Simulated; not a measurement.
## CdS: the effect of functional

CdS:

```
Cd S
1.0
     0.00000    2.73477    2.73477
     2.73477    0.00000    2.73477
     2.73477    2.73477    0.00000
Cd S
1 1
Direct
  0.00000 0.00000 0.00000
  0.50000 0.50000 0.50000
```

Measurements of this composition are mostly on another form, of space group No. 186.

The cell isn't the ideal one: volume scaled by 0.98.

Alike in all runs:

```yaml
Program: an electronic-structure code
Task: single point
Potentials_or_basis: all-electron LAPW, scalar-relativistic
Basis_error_allowed: 0.001 eV/atom
k_mesh: 8 × 8 × 8
Occupations: fermi-dirac, width 0.05 eV
Spin: no spin polarisation
```

| functional | cutoff | gap on the mesh (eV) | pressure (GPa) |
| --- | --- | --- | --- |
| LDA | 208 eV (chosen from the basis error) | none | -5.6 |
| PBEsol | 208 eV (chosen from the basis error) | 0.14 | -3.0 |
| r2SCAN | 207 eV (chosen from the basis error) | ? | ? |

**Question.** What does the run with functional r2SCAN give?

**Answer.** gap on the mesh 0.76 eV; pressure -0.7 GPa.

A k mesh can miss the band edges.

A gap of «none» marks a metal or a gap under the smearing width.

Wall-clock times with 2 atoms in the input: PBEsol single point, 3.1 s; LDA single point, 3.3 s; r2SCAN single point, 4.2 s. They ran on one thread of Intel Xeon 6975P-C (Granite Rapids). Each time covers all that its run computed. The hosts were shared, and the program was a development build.
